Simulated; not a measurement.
The system is BeSe.

```
Se Be
1.0
     0.00000    2.53500    2.53500
     2.53500    0.00000    2.53500
     2.53500    2.53500    0.00000
Se Be
1 1
Cartesian
  3.8025 3.8025 3.8025
  0.0000 0.0000 0.0000
```

| Quantity | Value |
| --- | --- |
| Program | unnamed code |
| Task | relaxation of cell and atoms |
| Functional | PBEsol0 |
| Potentials or basis | built-in PAW |
| Cutoff | 420 eV (not typed: the program's choice for these potentials) |
| k mesh | 5 × 5 × 5 |
| Occupations | fermi-dirac, width 0.05 eV |
| Spin | no spin polarisation |

At the start: volume 16.29 Å³/atom.

**Question.** How do energy, volume and symmetry change on relaxing?

**Answer.** It ends after 4 steps and the volume is 16.75 Å³/atom (+2.8 %); space group F-43m (No. 216, to 0.05 Å).

The path:
| step | energy change (eV) | largest force (eV/Å) | volume (Å³) |
| --- | --- | --- | --- |
| 1 | 0.0000 | 0.0000 | 32.58 |
| 2 | -0.0067 | 0.0000 | 33.32 |
| 3 | -0.0069 | 0.0000 | 33.50 |
| 4 | -0.0071 | 0.0000 | 33.50 |

Final structure:
```xyz
2
Lattice="0.0000 2.5587 2.5587 2.5587 0.0000 2.5587 2.5587 2.5587 0.0000" Properties=species:S:1:pos:R:3 pbc="T T T"
Se    3.8380    3.8380    3.8380
Be    0.0000    0.0000    0.0000
```

Caveat: the k mesh is coarse (spacing up to 0.43 Å⁻¹), so the values aren't converged, least of all with exact exchange; the plane-wave basis is chosen anew once the cell has moved, so the energies of steps on either side of that aren't comparable; the PAW data sets come from PBE, with cores solved anew for the run's functional, which leaves a small shift of forces and pressure.

Time and hardware: the PBEsol0 cell relaxation behind this (2 atoms in its input) took 25 s of wall time on one NVIDIA H100 GPU, with 2 threads of AMD EPYC 7R13 (Zen 3). The host was shared with other jobs. The program was a development build.
